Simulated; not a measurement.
Here is a calculation.

The input input.yaml:

```yaml
crystal:
  lattice:
    - [0.0, 3.095, 3.095]
    - [3.095, 0.0, 3.095]
    - [3.095, 3.095, 0.0]
  atoms:
    - { symbol: Sb, position: [0.0, 0.0, 0.0] }
    - { symbol: "Y", position: [0.5, 0.5, 0.5] }
hamiltonian:
  xc: lda
  pseudopotentials: { kind: paw_fr }
magnetization:
  noncollinear: true
  spin_orbit: true
kpoints:
  mp_grid: { grid: [6, 6, 6] }
  band_path:
    path:
      - [[0.0, 0.0, 0.0], [0.5, 0.0, 0.5], [0.5, 0.25, 0.75], [0.375, 0.375, 0.75], [0.0, 0.0, 0.0], [0.5, 0.5, 0.5], [0.625, 0.25, 0.625], [0.5, 0.25, 0.75], [0.5, 0.5, 0.5], [0.375, 0.375, 0.75]]
      - [[0.625, 0.25, 0.625], [0.5, 0.0, 0.5]]
    npoints: 14
scf:
  occupations: { method: fermi_dirac, width: 0.05 }
  n_extra_bands: 6
output:
  forces: true
  stress: true
  eigenvalues: true
  fatbands: false
  write_density: true
  write_potential: true
  elf: true
  volumetric_format: npy
```

Potentials or basis: built-in PAW.

The run is started by

```console
$ dft run input.yaml --threads 2 --pin off --max-ram 5632MiB --backend cpu --events-out ev --progress --plain --runs-dir out
```

Question: What does it give for the band gap on the k mesh?

Answer: None (metal or under the smearing width).

Question: What does it give for the pressure?

Answer: -4.0 GPa.

Levels at the corners of the path, in eV from the Fermi level:
| point | band 24 | band 25 | band 26 | band 27 | band 28 | band 29 |
| --- | --- | --- | --- | --- | --- | --- |
| Γ | 1.11 | 1.11 | 1.11 | 1.15 | 1.15 | 1.15 |
| X | -0.85 | -0.39 | -0.39 | -0.33 | -0.33 | 2.62 |
| W | -2.19 | -2.03 | -2.03 | 2.34 | 2.34 | 2.45 |
| K | -2.44 | -1.20 | -1.20 | 1.13 | 1.13 | 3.17 |
| Γ | 1.11 | 1.11 | 1.11 | 1.15 | 1.15 | 1.15 |
| L | -1.81 | -1.54 | -1.54 | 2.92 | 2.92 | 2.95 |
| U | -2.44 | -1.20 | -1.20 | 1.13 | 1.13 | 3.17 |
| W | -2.19 | -2.03 | -2.03 | 2.34 | 2.34 | 2.45 |
| L | -1.81 | -1.54 | -1.54 | 2.92 | 2.92 | 2.95 |
| K | -2.44 | -1.20 | -1.20 | 1.13 | 1.13 | 3.17 |
| U | -2.44 | -1.20 | -1.20 | 1.13 | 1.13 | 3.17 |
| X | -0.85 | -0.39 | -0.39 | -0.33 | -0.33 | 2.62 |

Caveat: the PAW data sets come from PBE, with cores solved anew for the run's functional, which leaves a small shift of forces and pressure.

A run of the LDA band structure with spin-orbit coupling behind this (2 atoms in its input) took 17 s on 2 threads of Arm Neoverse V2, with a peak memory of 0.57 GiB. The host was shared, so the time is rough. The program was a development build.
